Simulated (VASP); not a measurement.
Runs of VASP 6.6.1 on GdAlO3. The structure is cubic, space group Pm-3m (No. 221). The conventional cell has a = 3.735 Å, b = 3.735 Å, c = 3.735 Å, α = 90.00°, β = 90.00°, γ = 90.00°. Around Gd (site symmetry m-3m) lie 12 O at 2.64 Å. Al (site symmetry m-3m) is surrounded by 6 O at 1.87 Å. O (site symmetry 4/mmm) is surrounded by 2 Al at 1.87 Å. The cell comes from a database or a generator and needn't be the stable form of this composition.

```csv
level,spin,k mesh,gap on the mesh (eV),pressure (GPa),moment (μB)
r2SCAN,"collinear, ferromagnetic start, SOC",5 × 5 × 5,-,-5.4,6.98
SCAN,"collinear, ferromagnetic start, SOC",5 × 5 × 5,-,-6.8,6.98
r2SCAN,"collinear, ferromagnetic start",7 × 7 × 7,3.14,-5.4,7.00
SCAN,"collinear, ferromagnetic start",7 × 7 × 7,2.99,-6.7,7.00
rSCAN,"collinear, ferromagnetic start",7 × 7 × 7,(a),(b),7.00
```

Alike in all rows: task band structure; potentials or basis VASP PAW PBE potentials, release 64 (Gd, Al, O); cell as given; cutoff (eV) 520; smearing fermi-dirac 0.05 eV.

Fill in the values left out.

(a) 3.07; (b) -6.4.

Caveats: the PAW data sets were made with another functional, which shifts forces and pressure a little; a cell with one magnetic atom can't hold antiferromagnetic order, which such compounds often take; without U or exact exchange the f levels are misplaced, which can shift volumes; spin-orbit coupling is left out, which moves the levels of the heavy elements (some runs); the mesh misses the band edges, which the band path finds closer together (some runs).

A k mesh can miss the band edges, and rows without SOC leave out spin-orbit coupling on Gd.

Wall time of the runs with 5 atoms in the input: rSCAN band structure, 9.5 min; r2SCAN band structure, 12 min; SCAN band structure, 13 min; r2SCAN band structure with spin-orbit coupling, 35 min; SCAN band structure with spin-orbit coupling, 35 min. They ran on one MPI rank of Intel Xeon Platinum 8488C (Sapphire Rapids). Launch command of the longest: `mpirun -np 1 vasp_ncl > vasp.out`. The times give a sense of scale, and aren't a controlled comparison. The hosts were shared with other jobs.
